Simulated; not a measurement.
BaMg₂Sb₂: course of a relaxation

Method: DFT LDA, scalar-relativistic, plane waves, PAW. (420 eV cutoff, 12×12×6 k-mesh, Gaussian smearing of 0.02 eV, no spin polarisation)

What was changed: relaxed at 30 GPa.

Other phases may be more stable at this pressure.

Command:

```bash
dft run input.yaml --threads 1 --pin off --max-ram 2560MiB --backend cpu --events-out ev --progress --plain --runs-dir out
```

Input:

```yaml
crystal:
  lattice:
    - [4.2783788832, 0.0, 0.0]
    - [-2.1391894416, 3.7051847999, 0.0]
    - [0.0, 0.0, 7.1380986547]
  atoms:
    - { symbol: Ba, position: [0.0, 0.0, 0.0] }
    - { symbol: Mg, position: [0.3333333333, 0.6666666667, 0.6262841833] }
    - { symbol: Mg, position: [0.6666666667, 0.3333333333, 0.3737158167] }
    - { symbol: Sb, position: [0.3333333333, 0.6666666667, 0.2578809744] }
    - { symbol: Sb, position: [0.6666666667, 0.3333333333, 0.7421190256] }
basis:
  ecutwfc: 420
kpoints:
  mp_grid: { grid: [12, 12, 6] }
hamiltonian:
  xc: lda
scf:
  occupations: { method: gaussian, width: 0.02 }
output:
  forces: true
  stress: true
  eigenvalues: true
relax:
  adjacent_minimum: "off"
  f_tol: 0.008
  max_steps: 50
  cell: { stress_tol: 0.08, p_target: 30.0 }
```

F is the free energy. Steps run on the plane waves of an earlier cell, but the last one, and at times one on the way, on a freshly chosen basis, so a repeated geometry can differ a little in energy. The relaxation lowers the enthalpy F + PV at the target pressure, so F itself can rise.

At step 2 F + PV rises: a step can overshoot before the optimiser corrects it.

Steps:

| step | F − F(1) (eV) | largest force component (eV/Å) | V (Å³/atom) | P (GPa) |
| --- | --- | --- | --- | --- |
| 1 | 0.0000 | 0.170 | 22.631 | 24.20 |
| 2 | 2.8334 | 0.965 | 19.957 | 43.93 |
| 3 | 0.6948 | 0.036 | 21.791 | 29.32 |
| 4 | 0.7895 | 0.022 | 21.688 | 30.01 |
| 5 | 0.7924 | 0.003 | 21.685 | 30.03 |
| 6 | 0.7931 | 0.003 | 21.685 | 30.03 |

Relaxed structure:

```
CELL_PARAMETERS angstrom
4.23816 0.00000 0.00000
-2.11908 3.67035 0.00000
0.00000 0.00000 6.97017
ATOMIC_POSITIONS crystal
Ba 0.00000 0.00000 0.00000
Mg 0.33333 0.66667 0.62767
Mg 0.66667 0.33333 0.37233
Sb 0.33333 0.66667 0.25408
Sb 0.66667 0.33333 0.74592
```

It takes space group P-3m1 (No. 164, trigonal). Conventional cell: a = 4.238 Å, b = 4.238 Å, c = 6.970 Å, α = 90.00°, β = 90.00°, γ = 120.00°. Ba (site symmetry -3m) is surrounded by 6 Sb at 3.02 Å. Around Mg (site symmetry 3m) lie 4 Sb at 2.58 to 2.60 Å. Sb (site symmetry 3m) is surrounded by 4 Mg at 2.58 to 2.60 Å.

The run converged. It took 110 s on 1 thread of Intel(R) Xeon(R) Platinum 8488C (Sapphire Rapids), with other jobs on the host, peak memory 0.65 GiB.